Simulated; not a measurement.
**Na2CdGe2S6: a single-point run**

The task is a single point on Na2CdGe2S6 that gives the gradients at the nuclei.

Method: Kohn-Sham DFT, with the functional, basis and potentials that each input names (as first typed).

## Step 1: Starting point

The structure is monoclinic, space group Cc (No. 9). The conventional cell has a = 7.312 Å, b = 12.672 Å, c = 11.528 Å, α = 90.00°, β = 98.87°, γ = 90.00°. Around Na (site symmetry 1) lie 5 S at 2.79 to 3.01 Å. Na (site symmetry 1) has 6 S at 2.81 to 3.24 Å as nearest neighbours. Cd (site symmetry 1) has 4 S at 2.51 to 2.53 Å as nearest neighbours. Ge (site symmetry 1) is surrounded by 4 S at 2.17 to 2.25 Å. Ge (site symmetry 1) has 4 S at 2.16 to 2.27 Å as nearest neighbours. S (site symmetry 1) has 1 Ge at 2.18 Å and 1 Cd at 2.51 Å and 1 Na at 2.91 Å as nearest neighbours. Around S (site symmetry 1) lie 2 Ge at 2.25 to 2.27 Å and 1 Na at 3.01 Å. S (site symmetry 1) has 1 Ge at 2.16 Å and 1 Cd at 2.53 Å and 1 Na at 2.99 Å as nearest neighbours. Only part of the 11 independent sites is listed.

Structure file:

```cif
data_structure
_symmetry_space_group_name_H-M 'Cc'
_symmetry_Int_Tables_number 9
_cell_length_a 7.3120
_cell_length_b 12.6720
_cell_length_c 11.5280
_cell_angle_alpha 90.000
_cell_angle_beta 98.869
_cell_angle_gamma 90.000
_cell_volume 1055.39
loop_
_atom_site_label
_atom_site_type_symbol
_atom_site_symmetry_multiplicity
_atom_site_Wyckoff_symbol
_atom_site_fract_x
_atom_site_fract_y
_atom_site_fract_z
_atom_site_occupancy
Na1 Na 4 a 0.62220 0.30000 0.28040 1
Na2 Na 4 a 0.52190 0.01150 0.64860 1
Cd1 Cd 4 a 0.18861 0.25126 0.44094 1
Ge1 Ge 4 a 0.56285 0.36280 0.66344 1
Ge2 Ge 4 a 0.87884 0.02465 0.41481 1
S1 S 4 a 0.11770 0.44533 0.42422 1
S2 S 4 a 0.63450 0.43413 0.49729 1
S3 S 4 a 0.87150 0.18691 0.47049 1
S4 S 4 a 0.40910 0.49941 0.72579 1
S5 S 4 a 0.39320 0.22062 0.63597 1
S6 S 4 a 0.82360 0.34358 0.78000 1
```

## Step 2: The run

The input, input.yaml:

```yaml
crystal:
  lattice:
    - [3.656, -6.336, 0.0]
    - [3.656, 6.336, 0.0]
    - [-1.7773389216, 0.0, 11.3901646326]
  atoms:
    - { symbol: Na, position: [0.0778, 0.6778, 0.7196] }
    - { symbol: Na, position: [0.6778, 0.0778, 0.2196] }
    - { symbol: Na, position: [0.4666, 0.4896, 0.3514] }
    - { symbol: Na, position: [0.4896, 0.4666, 0.8514] }
    - { symbol: Cd, position: [0.56013, 0.06265, 0.55906] }
    - { symbol: Cd, position: [0.06265, 0.56013, 0.05906] }
    - { symbol: Ge, position: [0.07435, 0.79995, 0.33656] }
    - { symbol: Ge, position: [0.79995, 0.07435, 0.83656] }
    - { symbol: Ge, position: [0.09651, 0.14581, 0.58519] }
    - { symbol: Ge, position: [0.14581, 0.09651, 0.08519] }
    - { symbol: S, position: [0.43697, 0.32763, 0.57578] }
    - { symbol: S, position: [0.32763, 0.43697, 0.07578] }
    - { symbol: S, position: [0.93137, 0.79963, 0.50271] }
    - { symbol: S, position: [0.79963, 0.93137, 0.00271] }
    - { symbol: S, position: [0.94159, 0.31541, 0.52951] }
    - { symbol: S, position: [0.31541, 0.94159, 0.02951] }
    - { symbol: S, position: [0.09149, 0.09031, 0.27421] }
    - { symbol: S, position: [0.09031, 0.09149, 0.77421] }
    - { symbol: S, position: [0.38618, 0.82742, 0.36403] }
    - { symbol: S, position: [0.82742, 0.38618, 0.86403] }
    - { symbol: S, position: [0.83282, 0.51998, 0.22] }
    - { symbol: S, position: [0.51998, 0.83282, 0.72] }
kpoints:
  mp_grid: { grid: [5, 5, 3] }
scf:
  occupations: { method: fermi_dirac, width: 0.02 }
  max_iter: 80
hamiltonian:
  xc: pbe
  pseudopotentials: { kind: paw }
  hubbard: { sites: [{ species: Na, l: p, u_eff: 20.0 }] }
output:
  forces: true
  stress: true
  populations: true
  efg:
    quadrupole_moments_barn: { Na: 0.104, Ge: -0.196, S: -0.0694 }
    contact_densities: true
```

Launch:

```sh
> dft run input.yaml --threads 1 --pin off --max-ram 3072MiB --backend cpu --events-out ev --progress --plain --runs-dir out
```

**Question.** How will this run end, and is anything wrong with its input?

The program finished normally, with warnings (gradients without spin orbit). Convergence says nothing about whether the input makes sense.

The suspect setting: hamiltonian.hubbard.sites is [{species: Na, l: p, u_eff: 20.0}]. The Hubbard parameter is far from any physical value.

To check: delete hamiltonian.hubbard.sites.

Run times: of two timed runs behind this (inputs of 22 atoms), the shorter took 4.8 min of wall time and the longer 5.9 min, on one thread of Arm Neoverse V1. The hosts were shared, so the times are rough. The program was a development build.
